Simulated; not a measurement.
## Computed properties of HfTc

```
Hf Tc
1.0
     3.27000    0.00000    0.00000
     0.00000    3.27000    0.00000
     0.00000    0.00000    3.27000
Hf Tc
1 1
Cartesian
  0.0000 0.0000 0.0000
  1.6350 1.6350 1.6350
```

Atom numbers follow the list: Hf1, Tc2.

The cell is COD entry 1523439, as deposited and not checked against the literature; nothing was relaxed.

Spin polarisation is left out, and whether a magnetic state lies lower isn't shown here.

No spin–orbit coupling, which matters for the heavy atoms here.

Computed with DFT, PBE, all-electron LAPW, scalar-relativistic.

The runs use a Γ-centred 13×13×13 k mesh, Fermi–Dirac smearing of 0.05 eV, basis error target 0.5 meV/atom, no spin polarisation.

| Quantity | Value |
| --- | --- |
| Pressure at this cell | -0.50 GPa |
| Band gap | none: with an odd electron count and no spin polarisation the bands can't all be full, a metal in this set-up (spin order or a larger cell could open a gap) |
| Density of states at the Fermi level (0.2 eV bin) | 1.69 states/eV per cell |
| Löwdin charges (with 0.15 e of the cell spilling out of the atomic basis, so their sizes and signs hang on that basis) | Hf1 0.11, Tc2 0.05 e |
| Volume per atom | 17.48 Å³ |

Time and hardware: the run behind this (2 atoms in its input) took 79 s (wall time) on one thread of AMD EPYC 7R43 (Zen 3), with a peak memory of 0.6 GiB. The command was `dft run input.yaml --threads 1 --pin off --max-ram 2048MiB --backend cpu --events-out ev --progress --plain --runs-dir out`. The host was shared with other jobs. The program was a development build.
